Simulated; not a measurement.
**SnSeS: computed properties**

The calculation used DFT PBE, scalar-relativistic, plane waves, PAW.

Cutoff 420 eV; k points 12×12×4 on the computed 3-atom cell (Γ-centred); Gaussian smearing, width 0.02 eV; no spin polarisation.

The structure is relaxed at this level of theory with its symmetry kept, and needn't be the ground state of this composition.

```
Sn Se S
1.0
     3.78807    0.00000    0.00000
    -1.89404    3.28057    0.00000
     0.00000    0.00000    6.91021
Sn Se S
1 1 1
Cartesian
  0.0000 2.1870 0.0501
  0.0000 0.0000 5.3491
  1.8940 1.0935 1.5110
```

| Quantity | Value |
| --- | --- |
| Space group | P3m1 (No. 156) |
| Volume per atom | 28.62 Å³ |
| Formation energy from the elements' standard states (uncorrected) | -0.350 eV/atom |
| Kohn–Sham band gap | 0.92 eV, indirect from (-0.042, 0.042, 0.354) to L |
| Orbital (Löwdin) character of the top 1 eV of the valence band | Se 4p 56 %, S 3p 40 % |
| Orbital (Löwdin) character of the lowest 1 eV of the conduction band | Sn 5s 33 %, Se 4p 30 %, S 3p 29 %, unprojected 4 % |
| Electron masses at the edge by direction of the standard setting (m_e; one valley, along these axes only; no spin-orbit coupling) | x: 0.23; y: 0.68; z: 9.7 |
| Hole masses at the edge by direction of the standard setting (m_e; one valley, along these axes only; no spin-orbit coupling) | x: 1.7; y: 0.76; z: 18 |
| Bader charge by site (e) | Sn (1 in the cell) 1.39, Se (1 in the cell) -0.62, S (1 in the cell) -0.77 |

The cell holds layers, chains or molecules and no dispersion correction was added, so their binding is poorly described.

It was relaxed from a Materials Project cell. Kohn–Sham gaps at this level usually fall short of measured ones. Löwdin shares on free-atom orbitals overweight diffuse shells in the empty bands.

Wall-clock times with 3 atoms in the input, where recorded: PBE cell relaxation, 13 s; PBE single point, 39 s. They ran on one thread of Intel Xeon 6975P-C (Granite Rapids). Launch command: `dft run input.yaml --threads 1 --pin off --max-ram 2560MiB --backend cpu --events-out ev --progress --plain --runs-dir out`. The times give a sense of scale, and aren't a controlled comparison. The hosts were shared, and the program was a development build.
